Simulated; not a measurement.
Cs$_{2}$SiAs$_{2}$: input and output

The input, for the program (plane waves, PAW):

```yaml
crystal:
  lattice:
    - [0.0, 0.0, 6.514633]
    - [7.318815, -3.8413, 3.257317]
    - [7.318815, 3.8413, -3.257317]
  atoms:
    - { symbol: Cs, position: [0.3356, 0.0173, 0.6885] }
    - { symbol: Cs, position: [0.6644, 0.9827, 0.3115] }
    - { symbol: Cs, position: [0.1644, 0.6885, 0.0173] }
    - { symbol: Cs, position: [0.8356, 0.3115, 0.9827] }
    - { symbol: Si, position: [0.25, 0.5, 0.5] }
    - { symbol: Si, position: [0.75, 0.5, 0.5] }
    - { symbol: As, position: [0.3458, 0.7452, 0.4368] }
    - { symbol: As, position: [0.6542, 0.2548, 0.5632] }
    - { symbol: As, position: [0.1542, 0.4368, 0.7452] }
    - { symbol: As, position: [0.8458, 0.5632, 0.2548] }
  symmetry: { tolerance: 0.0003 }
kpoints:
  mp_grid: { grid: [5, 5, 5], shift: [0, 0, 0] }
  band_path:
    path:
      - [0.0, 0.0, 0.0]
      - [0.0, -0.5, -0.5]
      - [0.0, -0.3188676, -0.6811324]
      - [0.0, 0.3188676, -0.3188676]
      - [0.0, 0.0, 0.0]
      - [-0.59903949, -0.29951974, 0.29951974]
      - [-0.40096051, -0.70048026, -0.29951974]
      - [0.0, -0.5, -0.5]
      - [0.0, 0.0, 0.0]
      - [-0.5, 0.0, 0.0]
      - [-0.5, -0.25, -0.25]
    npoints: 6
magnetization:
  spin_polarized: false
scf:
  occupations: { method: fermi_dirac, width: 0.0373 }
  lower_state_search: "off"
  max_iter: 200
hamiltonian:
  pseudopotentials: { kind: paw }
  xc: pbesol
basis:
  ecutwfc: 420
  fft_grid_basis: typed
output:
  forces: true
  stress: true
  eigenvalues: true
  bader: true
  populations: true
  elf: true
  write_potential: true
  volumetric_format: npy
  dos:
    e_range: [-12, 8]
    de: 0.05
    projected: { site_lists: { As: [As], Cs: [Cs], Si: [Si] } }
checkpoint:
  read: saved_state
```

The saved state is an earlier solution for the same cell, perhaps on another mesh. 

Output (shortened):

```
Pseudopotentials: kind: paw
Pseudopotential: Cs, paw, valence charge 9, recommended cutoff 420 eV (normal), Cs.paw
Pseudopotential: Si, paw, valence charge 4, recommended cutoff 420 eV (normal), Si.paw
Pseudopotential: As, paw, valence charge 15, recommended cutoff 420 eV (normal), As.paw
Functional definition: PBEsol
  exchange = pbesol_x
  correlation = pbesol_c
Crystal: 10 atoms, lattice volume = 366.302 Å³
Basis set: ecut = 420 eV, 7151 PW (Γ), exchange–correlation on 90×120×120 points (8 copies of the dense FFT grid, shifted against one another)
Bands: 63, of which v1, the nominal top of the filled ones, is band 52 counted from 1 (51 counted from 0)
Symmetry: 8 space group operations
Space group: Ibam (ITA 72), of the structure as read, at distance tolerance 2.1e-3 Å
k-points: 27 of 125
Initial density: read from a saved state, or passed on in memory by an earlier SCF of this step, an earlier step, the calling program or the single point that the run made first
Functional: x = pbesol(κ = 0.804, μ = 0.1235), c = pbesol(β = 0.046)
SCF iter   1: F=—  Δρ=3.29e-4  dr2=8.96e-4
SCF iter   2: F=—  Δρ=1.63e-4  dr2=1.46e-4
SCF iter   3: F=—  Δρ=6.04e-5  dr2=1.96e-5
SCF iter   4: F=—  Δρ=1.25e-5  dr2=1.07e-6
SCF iter   5: F=—  Δρ=6.09e-6  dr2=2.18e-7
SCF iter   6: F=-42843.0485 eV  Δρ=2.43e-6  dr2=2.82e-8
Free energy (F): -42843.0485 eV
Harris-Foulkes:  -42843.0485 eV  (|F-HF|=5.73e-8)
Internal energy: -42843.0485 eV  (E = F + TS)
E sigma→0 (E₀):  -42843.0485 eV
Entropy (-TS):    0.0000 eV (-0.000 meV/atom)
Fermi energy:    6.5632 eV
--- Forces (eV/Å), atoms counted from 1 ---
  atom   1  Cs     0.1273    -0.1387     0.0000
  atom   2  Cs    -0.1273     0.1387     0.0000
  atom   3  Cs     0.1273     0.1387     0.0000
  atom   4  Cs    -0.1273    -0.1387     0.0000
  atom   5  Si     0.0000     0.0000     0.0000
  atom   6  Si     0.0000     0.0000     0.0000
  atom   7  As    -0.1105     0.1131     0.0000
  atom   8  As     0.1105    -0.1131     0.0000
  atom   9  As    -0.1105    -0.1131     0.0000
  atom  10  As     0.1105     0.1131     0.0000
--- Stress (GPa, compression-positive) ---
       -1.2681       0.0000       0.0000
        0.0000      -1.2623       0.0000
        0.0000       0.0000      -1.5645
  P = ⅓ Tr σ = -1.3650 GPa (-13.650 kbar)
--- Löwdin populations: 10 sites ---
  site symbol       q [e]
     0     Cs      8.2422
     1     Cs      8.2422
     2     Cs      8.2422
     3     Cs      8.2422
     4     Si      3.7261
     5     Si      3.7261
     6     As     15.7380
     7     As     15.7380
     8     As     15.7380
     9     As     15.7380
  spilling = 0.0060 (of n_electrons = 104.0000)
```

Origin: a database entry at a rescaled volume.

Timing: the run behind this (10 atoms in its input) took 2 min of wall time on one thread (processor not recorded). The program was a development build.
